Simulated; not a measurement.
# CrTe2 (P-3m1): single point with PBE

Aim: the single point of CrTe2 with PBE.

Program: an electronic-structure code. These are calculated values, not measurements. Logs are shortened: lines on timing, memory, paths and dates and some standing lists are left out, and cuts for length are marked.

## Step 1: The structure

The structure is trigonal, space group P-3m1 (No. 164). The conventional cell has a = 3.863 Å, b = 3.863 Å, c = 6.200 Å, α = 90.00°, β = 90.00°, γ = 120.00°. Te (site symmetry 3m) is surrounded by 3 Cr at 2.71 Å. Cr (site symmetry -3m) is surrounded by 6 Te at 2.71 Å.

The cell is a database's computed one.

## Step 2: Single point, PBE, collinear spin, ferromagnetic start

input.yaml reads:

```yaml
crystal:
  lattice:
    - [3.8632595901, 0.0, 0.0]
    - [-1.9316297951, 3.3456809465, 0.0]
    - [0.0, 0.0, 6.1995532122]
  atoms:
    - { symbol: Te, position: [0.6666666667, 0.3333333333, 0.74787547] }
    - { symbol: Te, position: [0.3333333333, 0.6666666667, 0.25212453] }
    - { symbol: Cr, position: [0.0, 0.0, 0.5], spin: 4.5 }
hamiltonian:
  xc: pbe
  pseudopotentials: { kind: paw }
magnetization:
  spin_polarized: true
kpoints:
  mp_grid: { grid: [8, 8, 5] }
scf:
  occupations: { method: fermi_dirac, width: 0.05 }
output:
  forces: true
  stress: true
  eigenvalues: true
```

Potentials or basis: built-in PAW.

The run is started by

```
$ dft run input.yaml --threads 2 --pin off --max-ram 5120MiB --backend cpu --events-out ev --progress --plain --runs-dir out
```

What it wrote:

```text
Warning: RAYON_NUM_THREADS=2 ignored (pool sized by the plan → 2); use --threads N
Engine: dft, aarch64-unknown-linux-gnu
Pseudopotentials: kind: paw
Pseudopotential: Te, paw, valence charge 16, recommended cutoff 420 eV (normal), Te.paw
Pseudopotential: Cr, paw, valence charge 14, recommended cutoff 420 eV (normal), Cr.paw
Functional definition: PBE
  parameter kappa = 0.804
  parameter beta = 0.06672455060314922
  exchange = pbe_x(kappa = kappa, mu = beta*pi^2/3)
  correlation = pbe_c(beta = beta)
Crystal: 3 atoms, lattice volume = 80.131 Å³
Basis set: ecut = 420 eV, 1557 PW (Γ), exchange–correlation on 54×54×90 points (8 copies of the dense FFT grid, shifted against one another)
Bands: 31, of which v1, the nominal top of the filled ones, is band 23 counted from 1 (22 counted from 0)
Symmetry: 12 space group operations
Space group: P-3m1 (ITA 164), of the structure as read, at distance tolerance 4.3e-5 Å
Magnetic group: BNS 164.85 (UNI 1315), of the structure as read, at distance tolerance 4.3e-5 Å
k-points: 40 of 320
Non-local potential: Te, projectors of the file, l = 0: 2, l = 1: 2, l = 2: 2, l = 3: 2
Non-local potential: Cr, projectors of the file, l = 0: 3, l = 1: 2, l = 2: 3, l = 3: 1
PAW form: soft (Blöchl's): semilocal exchange-correlation on the pseudo side does not see the compensation charge
PAW one-centre angular grid: Te, 590 points (default); XC on 64 Gauss nodes
PAW one-centre angular grid: Cr, 590 points (default); XC on 64 Gauss nodes
Initial density: superposition of atomic densities (chi_scale 0.1, normalization cell)
Starting moments: Σ|m| = 4.5 μB on 1 of 3 sites
Initial wavefunctions: pseudopotential atomic-orbital guess
Functional: x = pbe(κ = 0.804, μ = 0.2195149727645171), c = pbe(β = 0.06672455060314922)
SCF iter   1: F=—  HF=-17339.166683 eV  |F-HF|=—  |Δ(HF+E_count)|=         —  Δρ=8.26e-2 (↑8.26e-2 ↓2.60e-2)  dr2=3.95e0  dr2_m=1.93e0  M=2.382 μB ∫|m|=3.093 μB  β_m=0.30  ethr=3.10e-3  ⟨swp⟩=6.8  Hψ=10864  notcnv=0
Mixer restart at iter 1: flushing history
preconditioner: auto → Kerker (q_TF=auto, 2.487 Å⁻¹)  [metal: Δε(μ)=0.013 eV  Ē_g=8.559 eV  σ=0.050 eV  W_gap=0.06  n_scr=22 (ndim 8)  ℏωp=17.6 eV  f_vac=0.011  D(μ)=2.44/eV (n_scr^D=22)]
spin=Collinear: Kerker preconditioning applied to the charge; magnetization (m = ρ↑ − ρ↓) channel mixes plain (no charge-response kernel on spin).
SCF iter   2: F=—  HF=-17338.498077 eV  |F-HF|=—  |Δ(HF+E_count)|=   6.69e-1  Δρ=3.84e-2 (↑3.84e-2 ↓1.94e-2)  dr2=7.97e-1  dr2_m=5.31e-1  M=2.528 μB ∫|m|=3.295 μB  β_m=0.43  ethr=3.10e-3  ⟨swp⟩=2.6  Hψ=5426  notcnv=0  defer=191
SCF iter   3: F=—  HF=-17338.245970 eV  |F-HF|=—  |Δ(HF+E_count)|=   2.52e-1  Δρ=9.64e-3 (↑9.64e-3 ↓9.06e-3)  dr2=1.35e-1  dr2_m=4.27e-2  M=2.549 μB ∫|m|=3.420 μB  β_m=0.62  ethr=1.73e-3  ⟨swp⟩=2.2  Hψ=3340  notcnv=0  defer=191
SCF iter   4: F=—  HF=-17338.231401 eV  |F-HF|=—  |Δ(HF+E_count)|=         —  Δρ=4.05e-3 (↑4.05e-3 ↓1.66e-3)  dr2=6.00e-2  dr2_m=2.34e-3  M=2.536 μB ∫|m|=3.466 μB  β_m=0.62  ethr=2.93e-4  ⟨swp⟩=2.3  Hψ=3664  notcnv=0  defer=191
Mixer restart at iter 4: flushing history
SCF iter   5: F=—  HF=-17338.231078 eV  |F-HF|=—  |Δ(HF+E_count)|=   3.23e-4  Δρ=1.11e-3 (↑1.09e-3 ↓1.11e-3)  dr2=2.26e-2  dr2_m=6.31e-5  M=2.528 μB ∫|m|=3.448 μB  β_m=0.73  ethr=1.30e-4  ⟨swp⟩=2.0  Hψ=3097  notcnv=0  defer=194
SCF iter   6: F=—  HF=-17338.227705 eV  |F-HF|=—  |Δ(HF+E_count)|=   3.37e-3  Δρ=1.03e-3 (↑1.03e-3 ↓6.24e-4)  dr2=9.75e-3  dr2_m=8.48e-5  M=2.529 μB ∫|m|=3.453 μB  β_m=0.74  ethr=4.92e-5  ⟨swp⟩=2.1  Hψ=3200  notcnv=0  defer=194
SCF iter   7: F=—  HF=-17338.226042 eV  |F-HF|=—  |Δ(HF+E_count)|=   1.66e-3  Δρ=1.43e-3 (↑1.43e-3 ↓5.16e-4)  dr2=3.25e-3  dr2_m=1.92e-4  M=2.519 μB ∫|m|=3.439 μB  β_m=0.87  ethr=2.12e-5  ⟨swp⟩=2.0  Hψ=3368  notcnv=0  defer=194
SCF iter   8: F=—  HF=-17338.226829 eV  |F-HF|=—  |Δ(HF+E_count)|=   7.87e-4  Δρ=2.27e-4 (↑2.27e-4 ↓1.42e-4)  dr2=2.40e-4  dr2_m=4.49e-6  M=2.522 μB ∫|m|=3.447 μB  β_m=0.94  ethr=7.06e-6  ⟨swp⟩=2.0  Hψ=3821  notcnv=0  defer=194
SCF iter   9: F=—  HF=-17338.226867 eV  |F-HF|=—  |Δ(HF+E_count)|=   3.80e-5  Δρ=1.13e-4 (↑1.13e-4 ↓6.25e-5)  dr2=6.18e-5  dr2_m=1.11e-6  M=2.522 μB ∫|m|=3.446 μB  β_m=0.97  ethr=5.21e-7  ⟨swp⟩=2.0  Hψ=2944  notcnv=0  defer=194
SCF iter  10: F=—  HF=-17338.226882 eV  |F-HF|=—  |Δ(HF+E_count)|=   1.56e-5  Δρ=3.33e-5 (↑3.33e-5 ↓2.24e-5)  dr2=5.59e-6  dr2_m=5.25e-8  M=2.521 μB ∫|m|=3.446 μB  β_m=0.91  ethr=1.34e-7  ⟨swp⟩=2.0  Hψ=3058  notcnv=0  defer=194
SCF iter  11: F=—  HF=-17338.226884 eV  |F-HF|=—  |Δ(HF+E_count)|=   1.48e-6  Δρ=1.50e-5 (↑1.50e-5 ↓8.86e-6)  dr2=7.27e-7  dr2_m=1.96e-8  M=2.521 μB ∫|m|=3.446 μB  β_m=0.96  ethr=1.22e-8  ⟨swp⟩=3.0  Hψ=4146  notcnv=0  defer=194
SCF iter  12: F=—  HF=-17338.226884 eV  |F-HF|=—  |Δ(HF+E_count)|=   4.57e-7  Δρ=6.79e-6 (↑6.79e-6 ↓3.16e-6)  dr2=1.36e-7  dr2_m=3.49e-9  M=2.521 μB ∫|m|=3.446 μB  β_m=0.98  ethr=1.58e-9  ⟨swp⟩=2.0  Hψ=3141  notcnv=0  defer=194
SCF iter  13: F=—  HF=-17338.226884 eV  |F-HF|=—  |Δ(HF+E_count)|=   3.17e-8  Δρ=3.12e-6 (↑3.12e-6 ↓1.29e-6)  dr2=2.06e-8  dr2_m=7.32e-10  M=2.521 μB ∫|m|=3.446 μB  β_m=0.98  ethr=2.96e-10  ⟨swp⟩=2.0  Hψ=2917  notcnv=0  defer=194
SCF iter  14: F=-17338.226884 eV  HF=-17338.226884 eV  |F-HF|=2.98e-8  |Δ(HF+E_count)|=   3.36e-9  Δρ=3.57e-6 (↑3.57e-6 ↓1.49e-6)  dr2=3.12e-8  dr2_m=8.72e-10  M=2.521 μB ∫|m|=3.446 μB  ethr=4.48e-11  ⟨swp⟩=8.2  Hψ=10386  notcnv=0
SCF 1 converged in 14 iterations: F = -17338.226884 eV  dr2 = 3.12e-8
SCF converged after 14 iterations
Magnetization: 2.5211 μB (24.2606 up, 21.7394 down)
Absolute magnetization: 3.4499 μB (∫|ρ↑−ρ↓|, with the PAW one-centre terms)
Spin contamination: 0.2549 ħ² per cell (⟨S²⟩ above its minimum at these occupations)
Per-site moments (μB) at R_I (Å): [(-0.14064124642711784, 1.1172906906691162), (-0.14064124642711762, 1.1172906906691162), (2.7366464100375243, 1.1172906906691162)]
Free energy (F): -17338.226884 eV
Harris-Foulkes:  -17338.226884 eV  (|F-HF|=2.98e-8)
Internal energy: -17338.212966 eV  (E = F + TS)
E sigma→0 (E₀):  -17338.219925 eV
Entropy (-TS):   -0.013918 eV (-4.639 meV/atom)
Fermi energy:    9.719249 eV
--- Per-component energies (eV) ---
  E_band       = -750.304467
  E_kinetic    = 702.247989
  E_local      = -4507.925464  (includes V_loc(G=0)·N_el)
  E_nonlocal   = -537.553210
  E_hartree    = 2490.752554
  E_xc         = -386.646845
  E_vxc        = -384.253300  (∫ρ·V_xc dr)
  E_paw        = -10523.176859  (= ΣΔE_a)
  E_vpaw       = -1004.316969  (= ΣTr[D̂ρ^β])
  E_aug_tail   = -0.000036  (compensation charges beyond the density's cutoff)
  E_ewald      = -4575.911095
  E_smearing   = -0.013918  (= −TS)
  E_closure    = 0.000000  (closes the sum)
  Σ components = -17338.226884   (vs F -17338.226884, Δ=0.00e0)
--- Forces (eV/Å), atoms counted from 1 ---
  atom   1  Te     0.00000000    -0.00000000    -0.04352029
  atom   2  Te    -0.00000000     0.00000000     0.04352029
  atom   3  Cr     0.00000000     0.00000000     0.00000000
  max |Σ_I F_I| component: 1.16e-18 eV/Å
--- Stress (GPa, compression-positive) ---
       -0.689638       0.000000       0.000000
        0.000000      -0.689638       0.000000
        0.000000      -0.000000      -0.339020
  P = ⅓ Tr σ = -0.5728 GPa (-5.728 kbar)
--- Band table (eV; the first three rows and the last of 80) ---
  k-point 0 ↑: bands = ["-62.6833", "-34.0504", "-34.0504", "-34.0491", "-26.6899", "-26.6899", "-26.6860", "-26.6860", "-26.6777", "-26.6777", "-26.6723", "-26.6723", "-26.6722", "-26.6700", "-2.5113", "-0.6737", "4.7497", "7.3147", "7.3147", "8.5781", "8.5781", "8.8209", "10.7598", "10.7598", "11.0887", "12.2099", "12.2099", "14.5834", "15.6926", "16.9808", "16.9808"]
  k-point 1 ↑: bands = ["-62.6833", "-34.0504", "-34.0504", "-34.0491", "-26.6894", "-26.6894", "-26.6863", "-26.6863", "-26.6776", "-26.6776", "-26.6726", "-26.6726", "-26.6720", "-26.6702", "-2.4084", "-0.8974", "5.1960", "7.3295", "7.3295", "8.5753", "8.5753", "8.7323", "10.3937", "10.6550", "10.6550", "12.3497", "12.3497", "14.6974", "16.2340", "16.8517", "16.8517"]
  k-point 2 ↑: bands = ["-62.6833", "-34.0504", "-34.0504", "-34.0491", "-26.6884", "-26.6884", "-26.6871", "-26.6871", "-26.6773", "-26.6773", "-26.6730", "-26.6730", "-26.6716", "-26.6707", "-2.1602", "-1.3195", "6.1976", "7.3543", "7.3543", "8.1912", "8.5709", "8.5709", "9.5537", "10.5095", "10.5095", "12.5583", "12.5583", "14.9450", "16.5437", "16.6489", "16.6489"]
  k-point 39 ↓: bands = ["-59.8514", "-31.2849", "-31.2560", "-31.2542", "-26.7215", "-26.7200", "-26.7181", "-26.7171", "-26.7100", "-26.7081", "-26.7081", "-26.7060", "-26.6971", "-26.6968", "-0.6638", "-0.6046", "5.4997", "5.8146", "6.4966", "7.1587", "8.5107", "8.6846", "11.4149", "11.7725", "11.8383", "12.5520", "13.0506", "15.6403", "16.2892", "16.6869", "17.8103"]
```

It took 6.4 s on 2 threads of Arm Neoverse V2, shared host; peak memory 0.46 GiB.

Results:

- Free energy: -17338.2269 eV
- Pressure: -0.6 GPa
- Largest force: 0.044 eV/Å
- Band gap on the k mesh: none (metal or under the smearing width)
- Net moment: 2.52 μB per cell
- Absolute moment: 3.45 μB per cell
- Site moments: Te -0.14; Cr +2.74 μB

Forces in eV/Å, atoms in the order of the input:
```
Te   0.000  0.000 -0.044
Te   0.000  0.000  0.044
Cr   0.000  0.000  0.000
```

Caveat: this functional lacks dispersion, which binds the layers, so the pressure and a relaxed spacing across them are unreliable; a cell with one magnetic atom can't hold antiferromagnetic order, which such compounds often take. The run has no spin-orbit coupling, so splittings on Te are missing.
